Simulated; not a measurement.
## Compressing ZrGeS: a fit and a missing row

ZrGeS, P4/nmm, a = 3.637 Å, c = 8.078 Å. The structure is a COD entry; whether it is the stable form wasn't checked. The program: r2SCAN, PAW, 500 eV, Γ-centred 10×10×6 mesh on 6 atoms, Gaussian smearing 0.10 eV; no spin polarisation. Shape and atoms are relaxed at each volume; pressure is positive in compression.

| V (Å³/atom) | P (GPa) |
| --- | --- |
| 15.676 | ? |
| 16.210 | 14.72 |
| 16.745 | 9.00 |
| 17.279 | 4.14 |
| 17.813 | 0.00 |
| 18.348 | -3.51 |
| 18.882 | -6.48 |
| 19.595 | -9.68 |

Q: Take V0 = 17.813 Å³/atom, fit the third-order Birch–Murnaghan form to the other rows, and predict the missing pressure.

A: With the Eulerian strain f = ½[(V0/V)^(2/3) − 1] and y = P/[3f(1 + 2f)^(5/2)], the form is the line y = B0 + 1.5 B0 (B0′ − 4) f. Rows (f, y): 0.03244, 129.3; 0.02104, 128.6; 0.01025, 128.0; -0.00977, 125.8; -0.01905, 124.9; -0.03079, 122.8. Means f = 0.0006867, y = 126.57; Σ(Δf)² = 0.003004, ΣΔfΔy = 0.3014; the slope is their ratio. y = 126.5 + 100.3 f GPa, so B0 = 126.5 GPa and B0′ = 4 + 2 × (100.3)/(3 × 126.5) = 4.53. At V = 15.676, f = 0.04447, y = 130.96 and P = 21.62 GPa. The run gave 21.44 GPa, so the fit is 0.18 GPa too high, a small miss on the scale of the series.

Wall-clock times with 6 atoms in the input, where recorded: r2SCAN fixed-volume relaxation (6 runs), 76 s to 2.8 min each; r2SCAN cell relaxation, 2.9 min. They ran on 2 threads of Arm Neoverse V1 or virtual AMD Turin (Zen 5). Each time covers all that its run computed. The hosts were shared, and the program was a development build.
